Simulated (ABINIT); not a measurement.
The system is HfS2.

```xyz
3
Lattice="3.6397 0.0000 0.0000 -1.8198 3.1520 0.0000 0.0000 0.0000 6.0556" Properties=species:S:1:pos:R:3 pbc="T T T"
Hf    0.0000    0.0000    0.0000
S     0.0000    2.1014    1.4294
S     1.8198    1.0507    4.6262
```

The cell is a database's computed one.

Base run:

- Program: ABINIT 10.8.3 (patched build)
- Functional: AM05
- Potentials or basis: JTH PAW PBE v2.0
- Cutoff: 653 eV
- k mesh: 8 × 8 × 5
- Occupations: fermi-dirac, width 0.05 eV
- Spin: no spin polarisation

Its results: band gap on the k mesh 1.15 eV, indirect (least direct gap 1.86 eV); pressure -1.5 GPa; largest force 0.128 eV/Å.

Question: After a change of settings the same cell gave: band gap on the k mesh 1.06 eV, indirect (least direct gap 1.77 eV); pressure -4.1 GPa; largest force 0.233 eV/Å. Which change was it?
A. functional from AM05 to WC
B. functional from AM05 to revPBE
C. functional from AM05 to PW91
D. functional from AM05 to LDA

Answer: D.

LDA binds more tightly than AM05, so the same cell stands under less pressure.

Caveats: the PAW data sets were made with another functional, which shifts forces and pressure a little; spin-orbit coupling is left out, which moves the levels of the heavy elements; an odd mesh through Γ misses points on the zone boundary, where band edges often lie; this functional lacks dispersion, which binds the layers, so the pressure and a relaxed spacing across them are unreliable (some runs).

Runs at the PBE level aren't shown here.

Run times: 8 timed runs behind this (inputs of 3 atoms) needed 55 to 64 s of wall time each (median 58 s), on one thread of Arm Neoverse V2. Of these: LDA single point, 55 s; revPBE single point, 57 s; WC single point, 58 s; PW91 single point, 61 s; AM05 single point, 64 s. Launch command: `abinit run.abi > log 2>&1`. The times give a sense of scale, and aren't a controlled comparison. The hosts were shared, so the times are rough.
